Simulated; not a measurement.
**Calculated 87Rb NMR of the central transition for Rb2Pb2O3**

Cell: a Materials Project structure (computed, not necessarily an observed phase).

```
CELL_PARAMETERS angstrom
-4.38211 4.38211 4.38211
4.38211 -4.38211 4.38211
4.38211 4.38211 -4.38211
ATOMIC_POSITIONS crystal
Rb 0.46836 0.46836 0.46836
Rb 0.03164 0.50000 0.00000
Rb 0.00000 0.03164 0.50000
Rb 0.50000 0.00000 0.03164
Pb 0.00373 0.00373 0.00373
Pb 0.49627 0.50000 0.00000
Pb 0.00000 0.49627 0.50000
Pb 0.50000 0.00000 0.49627
O 0.22557 0.97557 0.25000
O 0.27443 0.52443 0.75000
O 0.97557 0.25000 0.22557
O 0.52443 0.75000 0.27443
O 0.25000 0.22557 0.97557
O 0.75000 0.27443 0.52443
```

Sites (sets of like atoms) are named by element and the number of their first atom in this list.

The numbers come from a DFT calculation (PBE, plane waves and PAW, scalar-relativistic, 420 eV cutoff, Γ-centred 4×4×4 k-points, Fermi–Dirac smearing 0.02 eV).

87Rb has I = 3/2 and Q = 133.5 mb (Pyykkö 2018); at 7.05 T its Larmor frequency is ν₀ = 98.6 MHz. Only the quadrupole interaction is simulated: positions count from each site's isotropic chemical shift, and J coupling is left out, as are shift anisotropy and dipolar coupling, which fast spinning averages.

(1) What does the 87Rb spectrum (fast magic-angle spinning) show for each site?

Answers

(1) 

```
site         first shell  C_Q (MHz)     η  P_Q (MHz)  δ_QIS (ppm)  breadth (kHz)
  Rb  6 O at 2.97–3.06 Å       6.97  0.00       6.97         -125           26.4
```

δ_QIS = −(ν_Q²/30ν₀²)[I(I+1) − 3/4](1 + η²/3) × 10⁶ ppm with ν_Q = 3|C_Q|/[2I(2I−1)]; it falls as 1/B₀² in ppm, and the breadth as 1/B₀ in kHz.

The broadest static pattern spans 64 kHz. The table holds for spinning faster than that; slower spinning leaves sidebands.

An axis of threefold or higher order runs through Rb, so V_zz lies along it and η is zero.

The largest force is 0.3 eV/Å, so the atoms aren't at the calculated equilibrium and relaxing them would move these values. Without spin–orbit coupling (the program notes it for Rb) the gradients can shift by some per cent, and by up to a factor of two, as the program warns.

The run behind this (14 atoms in its input) took 15 s (wall time) on one thread of Intel Xeon 6975P-C (Granite Rapids). Launch command: `dft run input.yaml --threads 1 --pin off --max-ram 2560MiB --backend cpu --events-out ev --progress --plain --runs-dir out`. The host was shared with other jobs. The program was a development build.
